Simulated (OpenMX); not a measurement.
Wanted: the native input for an OpenMX 3.8.5 run.

| Property | Result |
| --- | --- |
| Task | single point |
| Functional | PBE |
| Potentials or basis | OpenMX 2013 PBE set, Os7.0-s3p2d2f1, Zr7.0-s3p2d2, grid cutoff 400 Ry |
| k mesh | 9 × 9 × 9 |
| Occupations | fermi-dirac, width 0.05 eV |
| Spin | no spin polarisation |
| Mixing scheme | rmm-diisk |
| SCF threshold | 1e-08 Ha |
| Solver | band |
| Max SCF cycles | 100 |

Crystal: ZrOs.

```
CELL_PARAMETERS angstrom
3.26300 0.00000 0.00000
0.00000 3.26300 0.00000
0.00000 0.00000 3.26300
ATOMIC_POSITIONS crystal
Os 0.00000 0.00000 0.00000
Zr 0.50000 0.50000 0.50000
```

The input as run:

ZrOs.dat

```
System.CurrrentDirectory             ./
System.Name                          ZrOs
DATA.PATH                            ./DFT_DATA13
level.of.stdout                      1
level.of.fileout                     1
Species.Number                       2
<Definition.of.Atomic.Species
  Os  Os7.0-s3p2d2f1         Os_PBE13
  Zr  Zr7.0-s3p2d2           Zr_PBE13
Definition.of.Atomic.Species>

Atoms.Number                         2
Atoms.SpeciesAndCoordinates.Unit     FRAC
<Atoms.SpeciesAndCoordinates
    1  Os    0.0000000000    0.0000000000    0.0000000000   7.000  7.000
    2  Zr    0.5000000000    0.5000000000    0.5000000000   6.000  6.000
Atoms.SpeciesAndCoordinates>

Atoms.UnitVectors.Unit               Ang
<Atoms.UnitVectors
     3.2630000000    0.0000000000    0.0000000000
     0.0000000000    3.2630000000    0.0000000000
     0.0000000000    0.0000000000    3.2630000000
Atoms.UnitVectors>

scf.XcType                           GGA-PBE
scf.SpinPolarization                 off
scf.ElectronicTemperature            580.226
scf.energycutoff                     400.0
scf.maxIter                          100
scf.EigenvalueSolver                 band
scf.Kgrid                            9 9 9
scf.Mixing.Type                      rmm-diisk
scf.Init.Mixing.Weight               0.05
scf.Min.Mixing.Weight                0.001
scf.Max.Mixing.Weight                0.3
scf.Mixing.History                   25
scf.Mixing.StartPulay                8
scf.criterion                        1.0e-8
scf.stress.tensor                    on
MD.Type                              nomd
```

Potentials or basis: OpenMX 2013 PBE set, Os7.0-s3p2d2f1, Zr7.0-s3p2d2, grid cutoff 400 Ry.

Run with:

```bash
$ openmx ZrOs.dat -nt 1 > ZrOs.std
```

Results of the run:

```json
{"Pressure": "6.6 GPa", "Band gap on the k mesh": "none (metal or under the smearing width)", "Mulliken charges": "Os -0.43; Zr +0.43 e"}
```

Caveat: Mulliken charges move with the basis; the basis of atomic orbitals isn't converged, which shifts pressures, moduli and gaps.

Wall time 7.7 min on 1 thread of Intel(R) Xeon(R) Processor @ 2.70GHz (shared host), peak memory 0.89 GiB.
